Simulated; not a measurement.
LaGe3Rh:

```
CELL_PARAMETERS angstrom
-2.21609 2.21609 5.05065
2.21609 -2.21609 5.05065
2.21609 2.21609 -5.05065
ATOMIC_POSITIONS crystal
La 0.57868 0.57868 0.00000
Rh 0.23888 0.23888 0.00000
Ge 0.00038 0.00038 0.00000
Ge 0.84193 0.34193 0.50000
Ge 0.34193 0.84193 0.50000
```

The cell is a database's computed one.

```yaml
Program: an electronic-structure code
Task: relaxation of cell and atoms
Functional: LDA
Potentials_or_basis: built-in PAW
Cutoff: "420 eV (not typed: the program's choice for these potentials)"
k_mesh: 7 × 7 × 7
Occupations: fermi-dirac, width 0.05 eV
Spin: no spin polarisation
```

At the start: volume 19.84 Å³/atom.

Q: Where does the relaxation end?

A: It ends after 5 steps and the volume is 18.94 Å³/atom (-4.6 %); space group I4mm (No. 107, to 0.05 Å).

Step by step:
| step | energy change (eV) | largest force (eV/Å) | volume (Å³) |
| --- | --- | --- | --- |
| 1 | 0.0000 | 0.1326 | 99.22 |
| 2 | -0.0585 | 0.1249 | 92.64 |
| 3 | -0.0756 | 0.0319 | 94.82 |
| 4 | -0.0758 | 0.0088 | 94.68 |
| 5 | -0.0748 | 0.0085 | 94.68 |

Final structure:
```cif
data_structure
_symmetry_space_group_name_H-M 'P 1'
_symmetry_Int_Tables_number 1
_cell_length_a 5.8429
_cell_length_b 5.8429
_cell_length_c 5.8429
_cell_angle_alpha 136.085
_cell_angle_beta 136.085
_cell_angle_gamma 63.849
_cell_volume 94.68
loop_
_atom_site_label
_atom_site_type_symbol
_atom_site_fract_x
_atom_site_fract_y
_atom_site_fract_z
_atom_site_occupancy
La1 La 0.57951 0.57951 0.00000 1
Rh1 Rh 0.23848 0.23848 0.00000 1
Ge1 Ge 0.99950 0.99950 0.00000 1
Ge2 Ge 0.84215 0.34215 0.50000 1
Ge3 Ge 0.34215 0.84215 0.50000 1
```

Caveat: the plane-wave basis is chosen anew once the cell has moved, so the energies of steps on either side of that aren't comparable; the PAW data sets come from PBE, with cores solved anew for the run's functional, which leaves a small shift of forces and pressure.

Cost: the LDA cell relaxation behind this (5 atoms in its input) took 55 s of wall time on 2 threads of Arm Neoverse V2, with a peak memory of 0.48 GiB. The command was `dft run input.yaml --threads 2 --pin off --max-ram 5632MiB --backend cpu --events-out ev --progress --plain --runs-dir out`. The host was shared with other jobs. The program was a development build.
